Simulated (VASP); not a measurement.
Set up this calculation in VASP 6.6.1, as the native input.

```yaml
Task: single point
Functional: PBE
Potentials_or_basis: VASP PAW PBE potentials, release 64 (Ga_h, P_h)
Cutoff: 1400 eV
k_mesh: 12 × 12 × 12
Occupations: gaussian, width 0.05 eV
Spin: no spin polarisation
Further_INCAR_settings: ADDGRID = False; ALGO = Normal; EDIFF = 1e-08
```

The structure of GaP lies in POSCAR:

```
GaP
1.0
    0.0000000000      2.7252500000      2.7252500000
    2.7252500000      0.0000000000      2.7252500000
    2.7252500000      2.7252500000      0.0000000000
Ga P
1 1
Direct
    0.0157400000      0.0045280000      0.0066030000
    0.7279940000      0.7735060000      0.7539700000
```

The cell isn't the ideal one: grid = ENCUT=1400 k=12x12x12 ISMEAR=0 SIGMA=0.05 PREC=Accurate EDIFF=1e-08 LREAL=False ADDGRID=False LASPH=True; atoms moved at random, drawn with an rms of 0.1 Å.

One way to write it, as run:

INCAR

```
  PREC = Accurate
  ENCUT = 1400
  EDIFF = 1E-8
  ISMEAR = 0
  SIGMA = 0.05
  LREAL = F
  LASPH = T
  NELM = 100
  ALGO = Normal
  ISIF = 2
  LWAVE = F
  LCHARG = F
  GGA = PE
  ADDGRID = F
```

KPOINTS

```
regular mesh
0
Gamma
  12 12 12
```

Potentials or basis: VASP PAW PBE potentials, release 64 (Ga_h, P_h).

The run is started by

```sh
$ cat potpaw_PBE.64/Ga_h/POTCAR potpaw_PBE.64/P_h/POTCAR > POTCAR
$ mpirun -np 1 vasp_std > vasp.out
```

It gave:

```json
{
  "Pressure": "3.2 GPa",
  "Largest force": "1.501 eV/Å",
  "Band gap on the k mesh": "1.12 eV, indirect (least direct gap 1.52 eV)"
}
```

Run time: 20 min on 1 thread of Intel(R) Xeon(R) Platinum 8488C (Sapphire Rapids), on a shared host, peak memory 2.1 GiB.
